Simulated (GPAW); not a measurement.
Crystal: CdSe (Cadmoselite).

```
CELL_PARAMETERS angstrom
4.30000 0.00000 0.00000
-2.15000 3.72391 0.00000
0.00000 0.00000 7.02000
ATOMIC_POSITIONS crystal
Cd 0.66667 0.33333 0.50000
Cd 0.33333 0.66667 0.00000
Se 0.66667 0.33333 0.88500
Se 0.33333 0.66667 0.38500
```

- Program: GPAW 26.7.0
- Task: relaxation of cell and atoms
- Functional: WC
- Potentials or basis: PAW data sets generated in the run's folder for this functional
- Cutoff: 600 eV
- Basis: pw
- k mesh: 5 × 5 × 3
- Occupations: fermi-dirac, width 0.05 eV
- Spin: no spin polarisation

At the start: pressure 0.1 GPa; volume 28.10 Å³/atom.

**Question.** Where does the relaxation end?

**Answer.** Over 11 steps the energy falls by 4.7 meV/atom and the volume is 28.07 Å³/atom (-0.1 %); space group P6_3mc (No. 186, to 0.05 Å).

Step by step:
```
step  energy change (eV)  largest force (eV/Å)  pressure (GPa)  volume (Å³)
   1              0.0000                0.2710            0.07       112.41
   2             -0.0049                0.2365            0.04       112.42
   3             -0.0183                0.0249           -0.06       112.48
   4             -0.0185                0.0114           -0.05       112.47
   5             -0.0186                0.0092           -0.05       112.45
   6             -0.0188                0.0056            0.03       112.29
   7             -0.0188                0.0054            0.07       112.19
   8             -0.0189                0.0002            0.09       112.15
   9             -0.0189                0.0036            0.09       112.16
  10             -0.0189                0.0070            0.06       112.21
  11             -0.0190                0.0063            0.03       112.29
```

Final structure:
```cif
data_structure
_symmetry_space_group_name_H-M 'P 1'
_symmetry_Int_Tables_number 1
_cell_length_a 4.3006
_cell_length_b 4.3006
_cell_length_c 7.0104
_cell_angle_alpha 90.000
_cell_angle_beta 90.000
_cell_angle_gamma 120.000
_cell_volume 112.29
loop_
_atom_site_label
_atom_site_type_symbol
_atom_site_fract_x
_atom_site_fract_y
_atom_site_fract_z
_atom_site_occupancy
Cd1 Cd 0.66667 0.33333 0.50449 1
Cd2 Cd 0.33333 0.66667 0.00449 1
Se1 Se 0.66667 0.33333 0.88051 1
Se2 Se 0.33333 0.66667 0.38051 1
```

Caveat: the real-space grid changes only in steps as the cell moves.

Run time: the WC cell relaxation behind this (4 atoms in its input) took 2.9 min of wall time on one thread of Intel Xeon Platinum 8488C (Sapphire Rapids). The host was shared, so the time is rough.
